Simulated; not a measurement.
**Relaxing MnSn$_{13}$S$_{28}$**

These are results of DFT PBE+D3(BJ), scalar-relativistic, plane waves, PAW, not measurements. Run with 420 eV cutoff, 2×2×2 k-mesh, Gaussian smearing of 0.01 eV, collinear spin.

What was changed: Mn on a Sn site (Wyckoff letter b), charge +0, atoms relaxed at the host's cell.

In a supercell of 42 atoms the defect feels its periodic images.

Command:

```bash
dft run input.yaml --threads 4 --pin off --max-ram 6144MiB --backend cpu --events-out ev --progress --plain --runs-dir out
```

Input:

```yaml
crystal:
  lattice:
    - [-1.8342528492, 9.5310573866, 0.0]
    - [9.1712642463, -3.1770191289, 0.0]
    - [0.0, 0.0, -11.6526799943]
  atoms:
    - { symbol: Mn, position: [0.2380952381, 0.0476190476, 0.3749196338], spin: 4.0 }
    - { symbol: Sn, position: [0.380952381, 0.4761904762, 0.3749196338] }
    - { symbol: Sn, position: [0.6666666667, 0.3333333333, 0.3749196338] }
    - { symbol: Sn, position: [0.9523809524, 0.1904761905, 0.3749196338] }
    - { symbol: Sn, position: [0.5238095238, 0.9047619048, 0.3749196338] }
    - { symbol: Sn, position: [0.8095238095, 0.7619047619, 0.3749196338] }
    - { symbol: Sn, position: [0.0952380952, 0.619047619, 0.3749196338] }
    - { symbol: Sn, position: [0.1904761905, 0.2380952381, 0.8749196338] }
    - { symbol: Sn, position: [0.3333333333, 0.6666666667, 0.8749196338] }
    - { symbol: Sn, position: [0.619047619, 0.5238095238, 0.8749196338] }
    - { symbol: Sn, position: [0.9047619048, 0.380952381, 0.8749196338] }
    - { symbol: Sn, position: [0.4761904762, 0.0952380952, 0.8749196338] }
    - { symbol: Sn, position: [0.7619047619, 0.9523809524, 0.8749196338] }
    - { symbol: Sn, position: [0.0476190476, 0.8095238095, 0.8749196338] }
    - { symbol: S, position: [0.1904761905, 0.2380952381, 0.2481195875] }
    - { symbol: S, position: [0.3333333333, 0.6666666667, 0.2481195875] }
    - { symbol: S, position: [0.619047619, 0.5238095238, 0.2481195875] }
    - { symbol: S, position: [0.9047619048, 0.380952381, 0.2481195875] }
    - { symbol: S, position: [0.4761904762, 0.0952380952, 0.2481195875] }
    - { symbol: S, position: [0.7619047619, 0.9523809524, 0.2481195875] }
    - { symbol: S, position: [0.0476190476, 0.8095238095, 0.2481195875] }
    - { symbol: S, position: [0.2380952381, 0.0476190476, 0.7481195875] }
    - { symbol: S, position: [0.380952381, 0.4761904762, 0.7481195875] }
    - { symbol: S, position: [0.6666666667, 0.3333333333, 0.7481195875] }
    - { symbol: S, position: [0.9523809524, 0.1904761905, 0.7481195875] }
    - { symbol: S, position: [0.5238095238, 0.9047619048, 0.7481195875] }
    - { symbol: S, position: [0.8095238095, 0.7619047619, 0.7481195875] }
    - { symbol: S, position: [0.0952380952, 0.619047619, 0.7481195875] }
    - { symbol: S, position: [0.2857142857, 0.8571428571, 0.0019587787] }
    - { symbol: S, position: [0.4285714286, 0.2857142857, 0.0019587787] }
    - { symbol: S, position: [0.7142857143, 0.1428571429, 0.0019587787] }
    - { symbol: S, position: [0.0, 0.0, 0.0019587787] }
    - { symbol: S, position: [0.5714285714, 0.7142857143, 0.0019587787] }
    - { symbol: S, position: [0.8571428571, 0.5714285714, 0.0019587787] }
    - { symbol: S, position: [0.1428571429, 0.4285714286, 0.0019587787] }
    - { symbol: S, position: [0.1428571429, 0.4285714286, 0.5019587787] }
    - { symbol: S, position: [0.2857142857, 0.8571428571, 0.5019587787] }
    - { symbol: S, position: [0.5714285714, 0.7142857143, 0.5019587787] }
    - { symbol: S, position: [0.8571428571, 0.5714285714, 0.5019587787] }
    - { symbol: S, position: [0.4285714286, 0.2857142857, 0.5019587787] }
    - { symbol: S, position: [0.7142857143, 0.1428571429, 0.5019587787] }
    - { symbol: S, position: [0.0, 0.0, 0.5019587787] }
  host:
    lattice:
      - [3.6685056985, 0.0, 0.0]
      - [-1.8342528492, 3.1770191289, 0.0]
      - [0.0, 0.0, 11.6526799943]
    atoms:
      - { symbol: Sn, position: [0.3333333333, 0.6666666667, 0.6250803662] }
      - { symbol: Sn, position: [0.6666666667, 0.3333333333, 0.1250803662] }
      - { symbol: S, position: [0.6666666667, 0.3333333333, 0.7518804125] }
      - { symbol: S, position: [0.3333333333, 0.6666666667, 0.2518804125] }
      - { symbol: S, position: [0.0, 0.0, -0.0019587787] }
      - { symbol: S, position: [0.0, 0.0, 0.4980412213] }
basis:
  ecutwfc: 420
  xc_grid: 2
kpoints:
  mp_grid: { grid: [2, 2, 2], shift: [0.0, 0.0, 0.0] }
hamiltonian:
  xc: pbe
  dispersion: d3bj
scf:
  occupations: { method: gaussian, width: 0.01 }
output:
  forces: true
  stress: false
  eigenvalues: true
  populations: true
  charged_corrections:
    defect_position: [0.23809524, 0.04761905, 0.37491963]
    epsilon: [[18.9408, 0.0, 0.0], [0.0, 18.9408, 0.0], [0.0, 0.0, 7.1365]]
  write_density: true
  write_potential: true
  elf: true
  volumetric_format: npy
magnetization:
  spin_polarized: true
relax:
  adjacent_minimum: "off"
  f_tol: 0.025
  max_steps: 45
```

F is the free energy.

Steps:

| step | F − F(1) (eV) | largest force component (eV/Å) |
| --- | --- | --- |
| 1 | 0.0000 | 0.898 |
| 2 | -0.5536 | 0.122 |
| 3 | -0.5364 | 0.216 |
| 4 | -0.5688 | 0.025 |

Relaxed structure:

```
CELL_PARAMETERS angstrom
-1.83425 9.53106 0.00000
9.17126 -3.17702 0.00000
0.00000 0.00000 -11.65268
ATOMIC_POSITIONS crystal
Mn 0.23810 0.04762 0.37441
Sn 0.38112 0.47285 0.37513
Sn 0.66332 0.32991 0.37500
Sn 0.95581 0.19055 0.37500
Sn 0.52030 0.90460 0.37513
Sn 0.81287 0.76541 0.37513
Sn 0.09516 0.62240 0.37500
Sn 0.19059 0.23776 0.87489
Sn 0.33327 0.66654 0.87482
Sn 0.61917 0.52387 0.87482
Sn 0.90476 0.38095 0.87492
Sn 0.47573 0.09512 0.87489
Sn 0.76184 0.95244 0.87482
Sn 0.04796 0.80998 0.87489
S 0.19519 0.22333 0.25624
S 0.33188 0.66393 0.24867
S 0.62179 0.52510 0.24867
S 0.90476 0.38095 0.24882
S 0.45671 0.09053 0.25624
S 0.76062 0.95383 0.24867
S 0.06238 0.82900 0.25624
S 0.23810 0.04762 0.74823
S 0.38105 0.47573 0.74790
S 0.66657 0.33343 0.74794
S 0.95229 0.19029 0.74794
S 0.52325 0.90466 0.74790
S 0.80999 0.76247 0.74790
S 0.09542 0.61914 0.74794
S 0.28572 0.85683 0.00202
S 0.42888 0.28604 0.00202
S 0.71359 0.14281 0.00196
S 0.99968 0.99999 0.00202
S 0.57143 0.71429 0.00178
S 0.85779 0.57212 0.00196
S 0.14291 0.42793 0.00196
S 0.14435 0.43135 0.50165
S 0.28088 0.87234 0.49390
S 0.57143 0.71429 0.50150
S 0.85437 0.57014 0.50165
S 0.41338 0.26568 0.49390
S 0.71557 0.14137 0.50165
S 0.02003 0.00484 0.49390
```

The run converged. Time: 3.3 min on 4 threads of Arm Neoverse V2, with other jobs on the host, peak memory 4.6 GiB.